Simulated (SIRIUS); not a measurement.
# PtS (P4_2/mmc) in SIRIUS: equation of state, part 2 of 2

SIRIUS 7.12.0. The steps go on from the part before.

## 4. Single point, PBEsol, 18.30 Å³/atom (volume scaled by 0.98)

Contents of sirius.json:

```json
{
  "control": {
    "processing_unit": "cpu",
    "verbosity": 2,
    "num_bands_to_print": 34,
    "print_forces": true,
    "print_stress": true
  },
  "parameters": {
    "electronic_structure_method": "pseudopotential",
    "xc_functionals": ["XC_GGA_X_PBE_SOL", "XC_GGA_C_PBE_SOL"],
    "gk_cutoff": 9.2,
    "pw_cutoff": 18.4,
    "ngridk": [8, 8, 5],
    "shiftk": [0, 0, 0],
    "smearing": "fermi_dirac",
    "smearing_width": 0.0018374661,
    "num_bands": 34,
    "num_mag_dims": 0,
    "num_dft_iter": 100,
    "energy_tol": 1e-08,
    "density_tol": 1e-06
  },
  "iterative_solver": {
    "type": "davidson",
    "min_tolerance": 1e-10
  },
  "mixer": {
    "type": "anderson",
    "beta": 0.7,
    "max_history": 8
  },
  "settings": {
    "tol_ne": 1e-10,
    "pseudo_grid_cutoff": 6.5
  },
  "unit_cell": {
    "lattice_vectors": [
      [6.559254987714, 0.0, 0.0],
      [0.0, 6.559254987714, 0.0],
      [0.0, 0.0, 11.480546735059]
    ],
    "atom_coordinate_units": "lattice",
    "atom_types": ["Pt", "S"],
    "atom_files": {
      "Pt": "Pt.json",
      "S": "S.json"
    },
    "atoms": {
      "Pt": [
        [0.0, 0.5, 0.0],
        [0.5, 0.0, 0.5]
      ],
      "S": [
        [0.0, 0.0, 0.25],
        [0.0, 0.0, 0.75]
      ]
    }
  }
}
```

Potentials or basis: PseudoDojo 0.4.1 PBEsol standard (scalar relativistic).

The run is started by

```sh
$ upf_to_json Pt.upf
$ upf_to_json S.upf
$ OMP_NUM_THREADS=4 sirius.scf --input=sirius.json --output=out.json --task=0
```

Standard output:

```text
[info] SIRIUS version : 7.12.0
[info] number of MPI ranks           : 1
[info] MPI grid                      : 1 1
[info] maximum number of OMP threads : 4
[fft] FFT context for density and potential
[fft] =====================================
[fft]   comm size                             : 1
[fft]   plane wave cutoff                     : 18.4
[fft]   grid size                             : 45 45 72   total : 145800
[fft]   grid limits                           : -22 22   -22 22   -35 36
[fft]   number of G-vectors within the cutoff : 25966
[fft]   local number of G-vectors             : 25966
[fft]   number of G-shells                    : 3772
[fft] FFT context for coarse grid
[fft] =====================================
[fft]   comm size                             : 1
[fft]   plane wave cutoff                     : 18.4
[fft]   grid size                             : 45 45 72   total : 145800
[fft]   grid limits                           : -22 22   -22 22   -35 36
[fft]   number of G-vectors within the cutoff : 25966
[fft]   local number of G-vectors             : 25966
[fft]   number of G-shells                    : 3772
[unit cell] lattice vectors
[unit cell]   a1 :       6.5592549877      0.0000000000      0.0000000000
[unit cell]   a2 :       0.0000000000      6.5592549877      0.0000000000
[unit cell]   a3 :       0.0000000000      0.0000000000     11.4805467351
[unit cell] reciprocal lattice vectors
[unit cell]   b1 :       0.9579114273      0.0000000000      0.0000000000
[unit cell]   b2 :       0.0000000000      0.9579114273      0.0000000000
[unit cell]   b3 :       0.0000000000      0.0000000000      0.5472897286
[unit cell] unit cell volume :       493.93704504 [a.u.^3]
[unit cell] 1/sqrt(omega)    :         0.04499499
[unit cell] MT volume        :         0.00000000 ( 0.00%)
[unit cell] IT volume        :       493.93704504 (100.00%)
[unit cell] number of atom types : 2
[unit cell] type id : 0 symbol : Pt mt_radius :  13.570000 num_atoms : 2
[unit cell] type id : 1 symbol :  S mt_radius :  11.450000 num_atoms : 2
[unit cell] total number of atoms : 4
[unit cell] number of symmetry classes : 2
[unit cell] number of PAW atoms : 0
[unit cell] atom id  type id  class id             position                      vector_field
[unit cell] ------------------------------------------------------------------------------------------
[unit cell]      0        0        0      0.00000   0.50000   0.00000      0.00000   0.00000   0.00000
[unit cell]      1        0        0      0.50000   0.00000   0.50000      0.00000   0.00000   0.00000
[unit cell]      2        1        1      0.00000   0.00000   0.25000      0.00000   0.00000   0.00000
[unit cell]      3        1        1      0.00000   0.00000   0.75000      0.00000   0.00000   0.00000
[unit cell] atom id         position (Cartesian, a.u.)
[unit cell] ---------------------------------------------
[unit cell]      0       0.000000    3.279627    0.000000
[... 323 lines left out ...]
[find] Charges and magnetic moments
[find] --------------------------------------------------------------------------------
[find] total charge          : 48.000000
[find] Energy
[find] --------------------------------------------------------------------------------
[find] valence_eval_sum               :     -21.17351068
[find] <rho|V^{XC}>                   :     -40.20814619
[find] <rho|E^{XC}>                   :     -53.63982612
[find] <mag|B^{XC}>                   :       0.00000000
[find] <rho|V^{H}>                    :     130.38168204
[find] one-electron contribution      :    -111.34704653 (Ha),    -222.69409307 (Ry)
[find] hartree contribution           :      65.19084102
[find] xc contribution                :     -53.63982612
[find] ewald contribution             :    -183.41788539
[find] PAW contribution               :       0.00000000
[find] smearing (-TS)                 :      -0.00000322
[find] SCF correction                 :      -0.00000397
[find] Total energy                   :    -283.21392099 (Ha),    -566.42784197 (Ry)
[find] Free energy (E-TS)             :    -283.21392420 (Ha),    -566.42784841 (Ry)
[find] band gap (eV)                  :       0.51191356
[find] Efermi                         :       0.47320420
[find] iteration : 13, RMS (target) : 9.9688e-07 (1.0000e-06) , energy difference (target) : -1.6411e-09 (1.0000e-08)
[find] bands are converged : true
[find] iterative solver converged : false
[find] converged after 14 SCF iterations!
[find] Charges and magnetic moments
[find] --------------------------------------------------------------------------------
[find] total charge          : 48.000000
[find] Energy
[find] --------------------------------------------------------------------------------
[find] valence_eval_sum               :     -21.17351068
[find] <rho|V^{XC}>                   :     -40.20814619
[find] <rho|E^{XC}>                   :     -53.63982612
[find] <mag|B^{XC}>                   :       0.00000000
[find] <rho|V^{H}>                    :     130.38168204
[find] one-electron contribution      :    -111.34704653 (Ha),    -222.69409307 (Ry)
[find] hartree contribution           :      65.19084102
[find] xc contribution                :     -53.63982612
[find] ewald contribution             :    -183.41788539
[find] PAW contribution               :       0.00000000
[find] smearing (-TS)                 :      -0.00000322
[find] SCF correction                 :      -0.00000397
[find] Total energy                   :    -283.21392099 (Ha),    -566.42784197 (Ry)
[find] Free energy (E-TS)             :    -283.21392420 (Ha),    -566.42784841 (Ry)
[find] band gap (eV)                  :       0.51191356
[find] Efermi                         :       0.47320420
[ground_state] === stress tensor components [kbar] ===
[ground_state] === stress_kin ===
[ground_state] -33042.050105    0.000000    0.000000
[ground_state]     0.000000-33042.050105    0.000000
[ground_state]     0.000000    0.000000-32134.287006
[ground_state] === stress_har ===
[ground_state] -12234.557978    0.000000   -0.000000
[ground_state]     0.000000-12234.557978    0.000000
[ground_state]    -0.000000    0.000000-14361.348952
[ground_state] === stress_ewald ===
[ground_state] 38599.019875    0.000000    0.000000
[ground_state]     0.00000038599.019875    0.000000
[ground_state]     0.000000    0.00000032053.530723
[ground_state] === stress_vloc ===
[ground_state] 15265.817244    0.000000    0.000000
[ground_state]     0.00000015265.817244   -0.000000
[ground_state]     0.000000   -0.00000023033.578267
[ground_state] === stress_xc ===
[ground_state] -7911.342143    0.000000    0.000000
[ground_state]     0.000000-7911.342143   -0.000000
[ground_state]     0.000000   -0.000000-7913.972678
[ground_state] === stress_core ===
[ground_state] 15605.105532    0.000000    0.000000
[ground_state]     0.00000015605.105532    0.000000
[ground_state]     0.000000    0.00000015596.573693
[ground_state] === stress_nonloc ===
[ground_state] -16282.021650    0.000000    0.000000
[ground_state]     0.000000-16282.021650    0.000000
[ground_state]     0.000000    0.000000-16271.272200
[ground_state] === stress_us_nl ===
[ground_state] -16282.021650    0.000000    0.000000
[ground_state]     0.000000-16282.021650    0.000000
[ground_state]     0.000000    0.000000-16271.272200
[ground_state] === stress_total ===
[ground_state]    -0.029224    0.000000    0.000000
[ground_state]     0.000000   -0.029224    0.000000
[ground_state]     0.000000    0.000000    2.801847
[ground_state] ==== total Forces in Ha/bohr =====
[ground_state] atom:    0, force:       0.0000000      0.0000000      0.0000000
[ground_state] atom:    1, force:       0.0000000      0.0000000      0.0000000
[ground_state] atom:    2, force:       0.0000000      0.0000000     -0.0000000
[ground_state] atom:    3, force:      -0.0000000      0.0000000      0.0000000
[ground_state] ==== ultrasoft contribution from Qij =====
[ground_state] atom:    0, force:       0.0000000      0.0000000      0.0000000
[ground_state] atom:    1, force:       0.0000000      0.0000000      0.0000000
[ground_state] atom:    2, force:       0.0000000      0.0000000      0.0000000
[ground_state] atom:    3, force:       0.0000000      0.0000000      0.0000000
[ground_state] ==== non-local contribution from Beta-projector =====
[ground_state] atom:    0, force:       0.0000000      0.0000000      0.0000000
[ground_state] atom:    1, force:       0.0000000      0.0000000      0.0000000
[ground_state] atom:    2, force:       0.0000000      0.0000000      0.0000000
[ground_state] atom:    3, force:      -0.0000000      0.0000000      0.0000000
[ground_state] ==== contribution from local potential =====
[ground_state] atom:    0, force:       0.0000000      0.0000000      0.0000000
[ground_state] atom:    1, force:       0.0000000      0.0000000      0.0000000
[ground_state] atom:    2, force:      -0.0000000      0.0000000     -0.0000000
[ground_state] atom:    3, force:      -0.0000000      0.0000000      0.0000000
[ground_state] ==== contribution from core density =====
[ground_state] atom:    0, force:       0.0000000      0.0000000      0.0000000
[ground_state] atom:    1, force:       0.0000000      0.0000000      0.0000000
[ground_state] atom:    2, force:       0.0000000      0.0000000      0.0000000
[ground_state] atom:    3, force:       0.0000000      0.0000000      0.0000000
[ground_state] ==== Ewald forces from ions =====
[ground_state] atom:    0, force:       0.0000000      0.0000000      0.0000000
[ground_state] atom:    1, force:       0.0000000      0.0000000      0.0000000
[ground_state] atom:    2, force:       0.0000000      0.0000000      0.0000000
[ground_state] atom:    3, force:       0.0000000      0.0000000      0.0000000
[~DFT_ground_state] local op. applied: 46101
[~DFT_ground_state] evp. work count: 5533.47
[~DFT_ground_state] number of iterative solver steps: 1718
```

What came out:

* Free energy: -7706.6435 eV
* Pressure: -0.1 GPa
* Band gap on the k mesh: 0.51 eV

Caveat: spin-orbit coupling is left out, which moves the levels of the heavy elements; an odd mesh through Γ misses points on the zone boundary, where band edges often lie.

## 5. Single point, PBEsol, 18.67 Å³/atom

Changes to sirius.json since step 4:

```diff
@@ -38,5 +38,5 @@
     "lattice_vectors": [
-      [6.559254987714, 0.0, 0.0],
-      [0.0, 6.559254987714, 0.0],
-      [0.0, 0.0, 11.480546735059]
+      [6.603575622686, 0.0, 0.0],
+      [0.0, 6.603575622686, 0.0],
+      [0.0, 0.0, 11.558120349822]
     ],
```

The run is started by

```sh
$ upf_to_json Pt.upf
$ upf_to_json S.upf
$ OMP_NUM_THREADS=4 sirius.scf --input=sirius.json --output=out.json --task=0
```

Results (log left out):

- Free energy: -7706.6282 eV
- Pressure: -3.2 GPa
- Band gap on the k mesh: 0.42 eV

Caveat: spin-orbit coupling is left out, which moves the levels of the heavy elements; an odd mesh through Γ misses points on the zone boundary, where band edges often lie.

## 6. Single point, PBEsol, 19.05 Å³/atom (volume scaled by 1.02)

Changes to sirius.json since step 5:

```diff
@@ -38,5 +38,5 @@
     "lattice_vectors": [
-      [6.603575622686, 0.0, 0.0],
-      [0.0, 6.603575622686, 0.0],
-      [0.0, 0.0, 11.558120349822]
+      [6.647309186081, 0.0, 0.0],
+      [0.0, 6.647309186081, 0.0],
+      [0.0, 0.0, 11.634666423926]
     ],
```

Potentials or basis: PseudoDojo 0.4.1 PBEsol standard (scalar relativistic).

The run is started by

```sh
$ upf_to_json Pt.upf
$ upf_to_json S.upf
$ OMP_NUM_THREADS=4 sirius.scf --input=sirius.json --output=out.json --task=0
```

It converged, with:

```yaml
Free_energy: -7706.5860 eV
Pressure: -5.9 GPa
Band_gap_on_the_k_mesh: 0.33 eV
```

Caveat: spin-orbit coupling is left out, which moves the levels of the heavy elements; an odd mesh through Γ misses points on the zone boundary, where band edges often lie.

## 7. Single point, PBEsol, 19.42 Å³/atom (volume scaled by 1.04)

Changes to sirius.json since step 6:

```diff
@@ -38,5 +38,5 @@
     "lattice_vectors": [
-      [6.647309186081, 0.0, 0.0],
-      [0.0, 6.647309186081, 0.0],
-      [0.0, 0.0, 11.634666423926]
+      [6.690474740888, 0.0, 0.0],
+      [0.0, 6.690474740888, 0.0],
+      [0.0, 0.0, 11.710218322943]
     ],
```

The run is started by

```sh
$ upf_to_json Pt.upf
$ upf_to_json S.upf
$ OMP_NUM_THREADS=4 sirius.scf --input=sirius.json --output=out.json --task=0
```

It converged, with:

```yaml
Free_energy: -7706.5202 eV
Pressure: -8.2 GPa
Band_gap_on_the_k_mesh: 0.25 eV
```

Caveat: spin-orbit coupling is left out, which moves the levels of the heavy elements; an odd mesh through Γ misses points on the zone boundary, where band edges often lie.

## 8. Single point, PBEsol, 19.79 Å³/atom (volume scaled by 1.06)

Changes to sirius.json since step 7:

```diff
@@ -38,5 +38,5 @@
     "lattice_vectors": [
-      [6.690474740888, 0.0, 0.0],
-      [0.0, 6.690474740888, 0.0],
-      [0.0, 0.0, 11.710218322943]
+      [6.733090378779, 0.0, 0.0],
+      [0.0, 6.733090378779, 0.0],
+      [0.0, 0.0, 11.784807711689]
     ],
```

The run is started by

```sh
$ upf_to_json Pt.upf
$ upf_to_json S.upf
$ OMP_NUM_THREADS=4 sirius.scf --input=sirius.json --output=out.json --task=0
```

The run converged. Its results:

* Free energy: -7706.4335 eV
* Pressure: -10.3 GPa
* Band gap on the k mesh: 0.17 eV

Caveat: spin-orbit coupling is left out, which moves the levels of the heavy elements; an odd mesh through Γ misses points on the zone boundary, where band edges often lie.

## 9. Equation of state, PBEsol

Potentials or basis: PseudoDojo 0.4.1 PBEsol standard (scalar relativistic).

No new run: the results of the series are fitted here.

What came out:

```
Equilibrium volume                        : 18.29 Å³/atom
Bulk modulus at fixed shape and positions : 160 GPa
Pressure derivative of the bulk modulus   : 5.1
```

Energy against volume, from the lowest point:
```
volume (Å³/atom)  energy (meV/atom)
          17.552              16.12
          17.925               3.77
          18.298               0.00
          18.672               3.82
          19.045              14.36
          19.419              30.81
          19.792              52.49
```

Caveat: the cell was scaled at fixed shape and fractional positions, which overstates the stiffness of a crystal with free parameters, most of all of layers and chains. The run has no spin-orbit coupling, so splittings on Pt are missing.
